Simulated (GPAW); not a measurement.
Crystal: Pd.

```
CELL_PARAMETERS angstrom
0.00000 1.94650 1.94650
1.94650 0.00000 1.94650
1.94650 1.94650 0.00000
ATOMIC_POSITIONS crystal
Pd 0.00000 0.00000 0.00000
```

| Quantity | Value |
| --- | --- |
| Program | GPAW 26.7.0 |
| Task | relaxation of cell and atoms |
| Functional | PBEsol |
| Dispersion | D3 |
| Potentials or basis | PAW data sets generated in the run's folder for this functional |
| Cutoff | 600 eV |
| Basis | pw |
| k mesh | 12 × 12 × 12 |
| Occupations | fermi-dirac, width 0.05 eV |
| Spin | no spin polarisation |

At the start: pressure -8.5 GPa; volume 14.75 Å³/atom.

Question: Where does the relaxation end?

Answer: Over 3 steps the energy falls by 17.9 meV/atom and the volume is 14.12 Å³/atom (-4.3 %); space group Fm-3m (No. 225, to 0.05 Å).

The path:
```csv
step,energy change (eV),largest force (eV/Å),pressure (GPa),volume (Å³)
1,0.0000,0.0000,-8.55,14.75
2,-0.0170,0.0000,-2.01,14.26
3,-0.0179,0.0000,0.17,14.12
```

Final structure:
```cif
data_structure
_symmetry_space_group_name_H-M 'P 1'
_symmetry_Int_Tables_number 1
_cell_length_a 2.7130
_cell_length_b 2.7130
_cell_length_c 2.7130
_cell_angle_alpha 60.000
_cell_angle_beta 60.000
_cell_angle_gamma 60.000
_cell_volume 14.12
loop_
_atom_site_label
_atom_site_type_symbol
_atom_site_fract_x
_atom_site_fract_y
_atom_site_fract_z
_atom_site_occupancy
Pd1 Pd 0.00000 0.00000 0.00000 1
```

Caveat: the real-space grid changes only in steps as the cell moves; pairwise dispersion overbinds metals, which lowers pressure and volume.

Cost: the PBEsol+D3 cell relaxation behind this took 18 s of wall time on one thread of Intel Xeon 6975P-C (Granite Rapids). The host was shared with other jobs.
